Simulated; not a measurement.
# Which of these structures of SnP lies lowest?

Level of theory: DFT, r2SCAN, all-electron LAPW, scalar-relativistic.

Each cell is taken as listed (from a database or a relaxation; residual pressures are under 0.6 GPa and forces under 0.08 eV/Å), on meshes of about 0.2 Å⁻¹ spacing; energies are extrapolated to zero smearing, with no zero-point or thermal terms. Other structures, the observed one among them, may be missing from this set and lie lower. No run is spin-polarised.

No spin–orbit coupling, which matters for the heavy atoms here.

(1) Order the structures by energy per atom, lowest first, and give the differences.
A.
```
Sn P
1.0
    -1.92034    1.92034    3.03504
     1.92034   -1.92034    3.03504
     1.92034    1.92034   -3.03504
Sn P
1 1
Direct
  0.00061 0.00061 0.00000
  0.57139 0.57139 0.00000
```
(MP-relaxed cell mp-7526; 12×12×12 mesh on the primitive cell, smearing 0.08 eV, P = -0.2 GPa)
B.
```cif
data_structure
_symmetry_space_group_name_H-M 'Fm-3m'
_symmetry_Int_Tables_number 225
_cell_length_a 5.5587
_cell_length_b 5.5587
_cell_length_c 5.5587
_cell_angle_alpha 90.000
_cell_angle_beta 90.000
_cell_angle_gamma 90.000
_cell_volume 171.76
loop_
_atom_site_label
_atom_site_type_symbol
_atom_site_symmetry_multiplicity
_atom_site_Wyckoff_symbol
_atom_site_fract_x
_atom_site_fract_y
_atom_site_fract_z
_atom_site_occupancy
Sn1 Sn 4 b 0.50000 0.00000 0.00000 1
P1 P 4 a 0.00000 0.00000 0.00000 1
```
(MP-relaxed cell mp-475; 10×10×10 mesh on the primitive cell, smearing 0.05 eV, P = -0.1 GPa)

## Answers

(1) A (0 meV/atom), B (15 meV/atom).

Timing: of two timed runs behind this (inputs of 2 atoms), the shorter took 15 s of wall time and the longer 61 s, on one thread of Arm Neoverse V1 (where recorded). Some hosts were shared, so the times are rough. The program was a development build.
